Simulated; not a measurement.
# AlRh (Pm-3m): notebook

One crystal, AlRh, is run at these levels: PBE, PBEsol, RPBE; tasks: band structure.

All numbers are computed with an electronic-structure code; they aren't measurements. Logs are shortened: lines on timing, memory, paths and dates and some standing lists are left out, and cuts for length are marked.

## Step 1: The crystal as given

It takes space group Pm-3m (No. 221, cubic). Conventional cell: a = 2.977 Å, b = 2.977 Å, c = 2.977 Å, α = 90.00°, β = 90.00°, γ = 90.00°. Around Rh (site symmetry m-3m) lie 8 Al at 2.58 Å. Al (site symmetry m-3m) has 8 Rh at 2.58 Å as nearest neighbours.

The cell comes from a database or a generator and needn't be the stable form of this composition.

## Step 2: Band structure, PBE

input.yaml

```yaml
crystal:
  lattice:
    - [2.97732247, 0.0, 0.0]
    - [0.0, 2.97732247, 0.0]
    - [0.0, 0.0, 2.97732247]
  atoms:
    - { symbol: Rh, position: [0.5, 0.5, 0.5] }
    - { symbol: Al, position: [0.0, 0.0, 0.0] }
hamiltonian:
  xc: pbe
  pseudopotentials: { kind: paw }
kpoints:
  mp_grid: { grid: [9, 9, 9] }
  band_path:
    path:
      - [[0.0, 0.0, 0.0], [0.0, 0.5, 0.0], [0.5, 0.5, 0.0], [0.0, 0.0, 0.0], [0.5, 0.5, 0.5], [0.0, 0.5, 0.0]]
      - [[0.5, 0.5, 0.0], [0.5, 0.5, 0.5]]
    npoints: 14
scf:
  occupations: { method: fermi_dirac, width: 0.05 }
  n_extra_bands: 6
output:
  forces: true
  stress: true
  eigenvalues: true
  fatbands: false
```

Potentials or basis: built-in PAW.

Command:

```sh
dft run input.yaml --threads 2 --pin off --max-ram 5632MiB --backend cpu --events-out ev --progress --plain --runs-dir out
```

The log of the run:

```text
Warning: RAYON_NUM_THREADS=2 ignored (pool sized by the plan → 2); use --threads N
scf.n_extra_bands = 6 over 10 filled bands (N_el = 20.0): the run solves 16 bands
Engine: dft, aarch64-unknown-linux-gnu
Pseudopotentials: kind: paw
Pseudopotential: Rh, paw, valence charge 17, recommended cutoff 420 eV (normal), Rh.paw
Pseudopotential: Al, paw, valence charge 3, recommended cutoff 420 eV (normal), Al.paw
Functional definition: PBE
  parameter kappa = 0.804
  parameter beta = 0.06672455060314922
  exchange = pbe_x(kappa = kappa, mu = beta*pi^2/3)
  correlation = pbe_c(beta = beta)
Crystal: 2 atoms, lattice volume = 26.392 Å³
Basis set: ecut = 420 eV, 485 PW (Γ), exchange–correlation on 40×40×40 points (8 copies of the dense FFT grid, shifted against one another)
Bands: 16, of which v1, the nominal top of the filled ones, is band 10 counted from 1 (9 counted from 0)
Symmetry: 48 space group operations
Space group: Pm-3m (ITA 221), of the structure as read, at distance tolerance 3.0e-5 Å
k-points: 35 of 729
Non-local potential: Rh, projectors of the file, l = 0: 3, l = 1: 2, l = 2: 2, l = 3: 1
Non-local potential: Al, projectors of the file, l = 0: 2, l = 1: 2, l = 2: 1
PAW form: soft (Blöchl's): semilocal exchange-correlation on the pseudo side does not see the compensation charge
PAW one-centre angular grid: Rh, 590 points (default); XC on 64 Gauss nodes
PAW one-centre angular grid: Al, 110 points (default); XC on 64 Gauss nodes
Initial density: superposition of atomic densities (neutral atoms: chi_scale 0, normalization atom), corrected by the library's trained network
Initial wavefunctions: pseudopotential atomic-orbital guess
Functional: x = pbe(κ = 0.804, μ = 0.2195149727645171), c = pbe(β = 0.06672455060314922)
SCF iter   1: F=—  HF=-6942.539470 eV  |F-HF|=—  |Δ(HF+E_count)|=         —  Δρ=2.24e-3  dr2=8.01e-4  ethr=1.77e-3  ⟨swp⟩=5.5  Hψ=2743  notcnv=0  defer=9
preconditioner: auto → none  [insulator: Δε(μ)=0.251 eV  Ē_g=11.491 eV  σ=0.050 eV  W_gap=0.79  n_scr=6 (ndim 8)  ℏωp=25.0 eV  f_vac=0.000  D(μ)=0.26/eV (n_scr^D=0)  ε∞_Penn≈5.7]
SCF iter   2: F=—  HF=-6942.540034 eV  |F-HF|=—  |Δ(HF+E_count)|=   5.64e-4  Δρ=8.95e-4  dr2=6.85e-5  ethr=4.00e-6  ⟨swp⟩=2.1  Hψ=1052  notcnv=0  defer=17
SCF iter   3: F=—  HF=-6942.540011 eV  |F-HF|=—  |Δ(HF+E_count)|=   2.36e-5  Δρ=2.25e-4  dr2=3.21e-6  ethr=3.42e-7  ⟨swp⟩=2.0  Hψ=724  notcnv=0  defer=17
iter 4 did not close the SCF: its close was put off for the readings that it lacked (scf_convergence_deferred on its scf_iter line)
SCF iter   4: F=-6942.540017 eV  HF=-6942.540017 eV  |F-HF|=3.26e-8  |Δ(HF+E_count)|=   6.41e-6  Δρ=1.83e-5  dr2=1.81e-8  ethr=1.60e-8  ⟨swp⟩=2.5  Hψ=859  notcnv=0  defer=17
iter 5 did not close the SCF: its close was put off for the readings that it lacked (scf_convergence_deferred on its scf_iter line)
SCF iter   5: F=-6942.540017 eV  HF=-6942.540017 eV  |F-HF|=6.46e-11  |Δ(HF+E_count)|=   3.42e-8  Δρ=1.85e-6  dr2=2.57e-10  ethr=9.07e-11  ⟨swp⟩=2.0  Hψ=722  notcnv=0  defer=17
SCF iter   6: F=-6942.540017 eV  HF=-6942.540017 eV  |F-HF|=3.64e-12  |Δ(HF+E_count)|=  6.37e-12  Δρ=2.30e-7  dr2=8.89e-12  ethr=1.29e-12  ⟨swp⟩=4.2  Hψ=2031  notcnv=0
SCF 1 converged in 6 iterations: F = -6942.540017 eV  dr2 = 8.89e-12
NSCF: frozen V_eff on 86 k-points
SCF converged after 6 iterations
Free energy (F): -6942.540017 eV
Harris-Foulkes:  -6942.540017 eV  (|F-HF|=3.64e-12)
Internal energy: -6942.537620 eV  (E = F + TS)
E sigma→0 (E₀):  -6942.538819 eV
Entropy (-TS):   -0.002397 eV (-1.199 meV/atom)
Fermi energy:    17.049785 eV
--- Per-component energies (eV) ---
  E_band       = -144.836317
  E_kinetic    = 603.168889
  E_local      = -2171.606094  (includes V_loc(G=0)·N_el)
  E_nonlocal   = 364.798559
  E_hartree    = 823.098234
  E_xc         = -264.337379
  E_vxc        = -311.131253  (∫ρ·V_xc dr)
  E_paw        = -4055.215368  (= ΣΔE_a)
  E_vpaw       = -276.263618  (= ΣTr[D̂ρ^β])
  E_aug_tail   = 0.000872  (compensation charges beyond the density's cutoff)
  E_ewald      = -2242.445331
  E_smearing   = -0.002397  (= −TS)
  E_closure    = -0.000000  (closes the sum)
  Σ components = -6942.540017   (vs F -6942.540017, Δ=0.00e0)
--- Forces (eV/Å), atoms counted from 1 ---
  atom   1  Rh     0.00000000    -0.00000000    -0.00000000
  atom   2  Al    -0.00000000     0.00000000     0.00000000
  max |Σ_I F_I| component: 2.08e-29 eV/Å
--- Stress (GPa, compression-positive) ---
        4.843306      -0.000000      -0.000000
        0.000000       4.843306       0.000000
        0.000000       0.000000       4.843306
  P = ⅓ Tr σ = 4.8433 GPa (48.433 kbar)
--- Band table (eV; the first three rows and the last of 35) ---
  k-point 0: bands = ["-61.7420", "-29.6102", "-29.6102", "-29.6102", "6.2732", "12.1438", "12.1438", "15.3968", "15.3968", "15.3968", "22.1739", "22.1739", "22.1739", "26.6387", "26.6387", "30.9881"]
  k-point 1: bands = ["-61.7408", "-29.6277", "-29.6088", "-29.6088", "6.5064", "12.2167", "12.2192", "15.1722", "15.1722", "15.4207", "20.9971", "22.5886", "22.5886", "26.2488", "27.5227", "31.7677"]
  k-point 2: bands = ["-61.7377", "-29.6718", "-29.6051", "-29.6051", "7.1830", "12.3027", "12.4102", "14.6777", "14.6777", "15.4818", "19.1386", "23.6554", "23.6554", "25.3381", "28.5243", "32.9610"]
  k-point 34: bands = ["-61.7124", "-29.7226", "-29.7223", "-29.7223", "11.1147", "11.3184", "11.3184", "16.3360", "16.3360", "18.7895", "19.2646", "20.1690", "20.1690", "24.0681", "24.0681", "24.4843"]
```

Run time: 0.85 s. Hardware: 2 threads of Arm Neoverse V2, shared host; peak memory 0.26 GiB.

Results:

* Free energy: -6942.5400 eV
* Pressure: 4.8 GPa
* Band gap on the k mesh: none (metal or under the smearing width)

Levels at the corners of the path, in eV from the Fermi level:
| point | band 7 | band 8 | band 9 | band 10 | band 11 | band 12 | band 13 | band 14 |
| --- | --- | --- | --- | --- | --- | --- | --- | --- |
| Γ | -4.91 | -1.65 | -1.65 | -1.65 | 5.12 | 5.12 | 5.12 | 9.59 |
| X | -4.21 | -3.16 | -3.16 | -1.44 | 0.36 | 6.69 | 10.00 | 10.00 |
| M | -2.80 | -2.80 | -2.47 | -2.47 | -0.48 | 3.55 | 4.45 | 9.91 |
| Γ | -4.91 | -1.65 | -1.65 | -1.65 | 5.12 | 5.12 | 5.12 | 9.59 |
| R | -5.84 | -0.40 | -0.40 | 1.83 | 2.92 | 2.92 | 2.92 | 6.77 |
| X | -4.21 | -3.16 | -3.16 | -1.44 | 0.36 | 6.69 | 10.00 | 10.00 |
| M | -2.80 | -2.80 | -2.47 | -2.47 | -0.48 | 3.55 | 4.45 | 9.91 |
| R | -5.84 | -0.40 | -0.40 | 1.83 | 2.92 | 2.92 | 2.92 | 6.77 |

## Step 3: Band structure, PBEsol

input.yaml: that of step 2 with these lines changed.

```diff
@@ -9,3 +9,3 @@
 hamiltonian:
-  xc: pbe
+  xc: pbesol
   pseudopotentials: { kind: paw }
@@ -26 +26,5 @@
   fatbands: false
+  write_density: true
+  write_potential: true
+  elf: true
+  volumetric_format: npy
```

Potentials or basis: built-in PAW.

Command:

```sh
dft run input.yaml --threads 2 --pin off --max-ram 5632MiB --backend cpu --events-out ev --progress --plain --runs-dir out
```

The log of the run:

```text
Warning: RAYON_NUM_THREADS=2 ignored (pool sized by the plan → 2); use --threads N
scf.n_extra_bands = 6 over 10 filled bands (N_el = 20.0): the run solves 16 bands
Engine: dft, aarch64-unknown-linux-gnu
Pseudopotentials: kind: paw
Pseudopotential: Rh, paw, valence charge 17, recommended cutoff 420 eV (normal), Rh.paw
Pseudopotential: Al, paw, valence charge 3, recommended cutoff 420 eV (normal), Al.paw
Functional definition: PBEsol
  exchange = pbesol_x
  correlation = pbesol_c
Crystal: 2 atoms, lattice volume = 26.392 Å³
Basis set: ecut = 420 eV, 485 PW (Γ), exchange–correlation on 40×40×40 points (8 copies of the dense FFT grid, shifted against one another)
Bands: 16, of which v1, the nominal top of the filled ones, is band 10 counted from 1 (9 counted from 0)
Symmetry: 48 space group operations
Space group: Pm-3m (ITA 221), of the structure as read, at distance tolerance 3.0e-5 Å
k-points: 35 of 729
Non-local potential: Rh, projectors of the file, l = 0: 3, l = 1: 2, l = 2: 2, l = 3: 1
Non-local potential: Al, projectors of the file, l = 0: 2, l = 1: 2, l = 2: 1
PAW form: soft (Blöchl's): semilocal exchange-correlation on the pseudo side does not see the compensation charge
PAW frozen core: Rh, regenerated for the run's functional, and the local potential with it (the file was generated under x = pbe(κ = 0.804, μ = 0.2195149727645171), c = pbe(β = 0.06672455060314922))
PAW frozen core: Al, regenerated for the run's functional, and the local potential with it (the file was generated under x = pbe(κ = 0.804, μ = 0.2195149727645171), c = pbe(β = 0.06672455060314922))
PAW one-centre angular grid: Rh, 590 points (default); XC on 64 Gauss nodes
PAW one-centre angular grid: Al, 110 points (default); XC on 64 Gauss nodes
Initial density: superposition of atomic densities (neutral atoms: chi_scale 0, normalization atom), corrected by the library's trained network
Initial wavefunctions: pseudopotential atomic-orbital guess
Functional: x = pbesol(κ = 0.804, μ = 0.12345679012345678), c = pbesol(β = 0.046)
SCF iter   1: F=—  HF=-6865.480434 eV  |F-HF|=—  |Δ(HF+E_count)|=         —  Δρ=8.59e-3  dr2=2.02e-2  ethr=1.77e-3  ⟨swp⟩=5.4  Hψ=2747  notcnv=0  defer=9
preconditioner: auto → none  [insulator: Δε(μ)=0.249 eV  Ē_g=11.465 eV  σ=0.050 eV  W_gap=0.78  n_scr=6 (ndim 8)  ℏωp=25.0 eV  f_vac=0.000  D(μ)=0.25/eV (n_scr^D=0)  ε∞_Penn≈5.8]
SCF iter   2: F=—  HF=-6865.476783 eV  |F-HF|=—  |Δ(HF+E_count)|=   3.65e-3  Δρ=1.98e-3  dr2=8.64e-4  ethr=1.01e-4  ⟨swp⟩=2.7  Hψ=1057  notcnv=0  defer=29
SCF iter   3: F=—  HF=-6865.476629 eV  |F-HF|=—  |Δ(HF+E_count)|=   1.54e-4  Δρ=5.59e-4  dr2=4.49e-5  ethr=4.32e-6  ⟨swp⟩=1.4  Hψ=565  notcnv=0  defer=29
SCF iter   4: F=—  HF=-6865.476502 eV  |F-HF|=—  |Δ(HF+E_count)|=   1.26e-4  Δρ=3.71e-5  dr2=1.09e-7  ethr=2.25e-7  ⟨swp⟩=2.2  Hψ=836  notcnv=0  defer=29
iter 5 did not close the SCF: its close was put off for the readings that it lacked (scf_convergence_deferred on its scf_iter line)
SCF iter   5: F=-6865.476502 eV  HF=-6865.476502 eV  |F-HF|=6.57e-10  |Δ(HF+E_count)|=   6.85e-8  Δρ=3.71e-6  dr2=1.76e-9  ethr=5.44e-10  ⟨swp⟩=1.2  Hψ=549  notcnv=0  defer=29
SCF iter   6: F=-6865.476502 eV  HF=-6865.476502 eV  |F-HF|=3.64e-12  |Δ(HF+E_count)|=  4.00e-11  Δρ=6.04e-7  dr2=1.14e-11  ethr=8.82e-12  ⟨swp⟩=7.5  Hψ=3037  notcnv=0
SCF 1 converged in 6 iterations: F = -6865.476502 eV  dr2 = 1.14e-11
NSCF: frozen V_eff on 86 k-points
SCF converged after 6 iterations
Free energy (F): -6865.476502 eV
Harris-Foulkes:  -6865.476502 eV  (|F-HF|=3.64e-12)
Internal energy: -6865.474133 eV  (E = F + TS)
E sigma→0 (E₀):  -6865.475318 eV
Entropy (-TS):   -0.002369 eV (-1.185 meV/atom)
Fermi energy:    16.916645 eV
--- Per-component energies (eV) ---
  E_band       = -147.013585
  E_kinetic    = 602.949934
  E_local      = -2172.526632  (includes V_loc(G=0)·N_el)
  E_nonlocal   = 366.860379
  E_hartree    = 821.547505
  E_xc         = -262.547489
  E_vxc        = -310.461459  (∫ρ·V_xc dr)
  E_paw        = -3979.608669  (= ΣΔE_a)
  E_vpaw       = -276.931661  (= ΣTr[D̂ρ^β])
  E_aug_tail   = 0.000831  (compensation charges beyond the density's cutoff)
  E_ewald      = -2242.445331
  E_core_change = 0.295339  (= ΣΔE_core)
  E_smearing   = -0.002369  (= −TS)
  E_closure    = -0.000000  (closes the sum)
  Σ components = -6865.476502   (vs F -6865.476502, Δ=0.00e0)
--- Forces (eV/Å), atoms counted from 1 ---
  atom   1  Rh     0.00000000     0.00000000     0.00000000
  atom   2  Al    -0.00000000     0.00000000    -0.00000000
  max |Σ_I F_I| component: 1.27e-29 eV/Å
--- Stress (GPa, compression-positive) ---
       -1.225972      -0.000000      -0.000000
       -0.000000      -1.225972       0.000000
       -0.000000       0.000000      -1.225972
  P = ⅓ Tr σ = -1.2260 GPa (-12.260 kbar)
--- Band table (eV; the first three rows and the last of 35) ---
  k-point 0: bands = ["-61.7927", "-29.6843", "-29.6843", "-29.6843", "6.1297", "11.9921", "11.9921", "15.2790", "15.2790", "15.2790", "22.0236", "22.0236", "22.0236", "26.5335", "26.5335", "30.8148"]
  k-point 1: bands = ["-61.7915", "-29.7019", "-29.6829", "-29.6829", "6.3631", "12.0650", "12.0682", "15.0529", "15.0529", "15.3030", "20.8530", "22.4395", "22.4395", "26.1406", "27.4088", "31.5953"]
  k-point 2: bands = ["-61.7884", "-29.7464", "-29.6792", "-29.6792", "7.0401", "12.1541", "12.2581", "14.5556", "14.5556", "15.3645", "18.9987", "23.5079", "23.5079", "25.2242", "28.3958", "32.8207"]
  k-point 34: bands = ["-61.7629", "-29.7977", "-29.7974", "-29.7974", "10.9852", "11.1886", "11.1886", "16.1997", "16.1997", "18.6367", "19.1421", "20.0088", "20.0088", "23.9650", "23.9650", "24.3702"]
```

rho_z.tsv:

```text
# z_ang	rho[e/angstrom^3]
# format = dft-planar-average/11
# lattice	2.977322470	0.000000000	0.000000000
# lattice	0.000000000	2.977322470	0.000000000
# lattice	0.000000000	0.000000000	2.977322470
# sites	2
# site	45	1.488661235	1.488661235	1.488661235
# site	13	0.000000000	0.000000000	0.000000000
0.000000	2.075088e-1
0.148866	2.137910e-1
0.297732	2.331739e-1
0.446598	2.720493e-1
0.595464	3.426001e-1
0.744331	4.837685e-1
[... 12 lines left out ...]
2.679590	2.331739e-1
2.828456	2.137910e-1
```

It took 0.96 s on 2 threads of Arm Neoverse V2, shared host; peak memory 0.28 GiB.

What came out:

```yaml
Free_energy: -6865.4765 eV
Pressure: -1.2 GPa
Band_gap_on_the_k_mesh: none (metal or under the smearing width)
```

Levels at the corners of the path, in eV from the Fermi level:
| point | band 6 | band 7 | band 8 | band 9 | band 10 | band 11 | band 12 | band 13 | band 14 | band 15 |
| --- | --- | --- | --- | --- | --- | --- | --- | --- | --- | --- |
| Γ | -4.92 | -4.92 | -1.64 | -1.64 | -1.64 | 5.11 | 5.11 | 5.11 | 9.62 | 9.62 |
| X | -6.59 | -4.23 | -3.15 | -3.15 | -1.43 | 0.36 | 6.70 | 9.97 | 9.97 | 11.49 |
| M | -4.46 | -2.79 | -2.79 | -2.48 | -2.48 | -0.47 | 3.52 | 4.49 | 9.90 | 13.69 |
| Γ | -4.92 | -4.92 | -1.64 | -1.64 | -1.64 | 5.11 | 5.11 | 5.11 | 9.62 | 9.62 |
| R | -5.83 | -5.83 | -0.40 | -0.40 | 1.85 | 2.89 | 2.89 | 2.89 | 6.81 | 6.81 |
| X | -6.59 | -4.23 | -3.15 | -3.15 | -1.43 | 0.36 | 6.70 | 9.97 | 9.97 | 11.49 |
| M | -4.46 | -2.79 | -2.79 | -2.48 | -2.48 | -0.47 | 3.52 | 4.49 | 9.90 | 13.69 |
| R | -5.83 | -5.83 | -0.40 | -0.40 | 1.85 | 2.89 | 2.89 | 2.89 | 6.81 | 6.81 |

Caveat: the PAW data sets come from PBE, with cores solved anew for the run's functional, which leaves a small shift of forces and pressure.

[end of part 1 of 2]
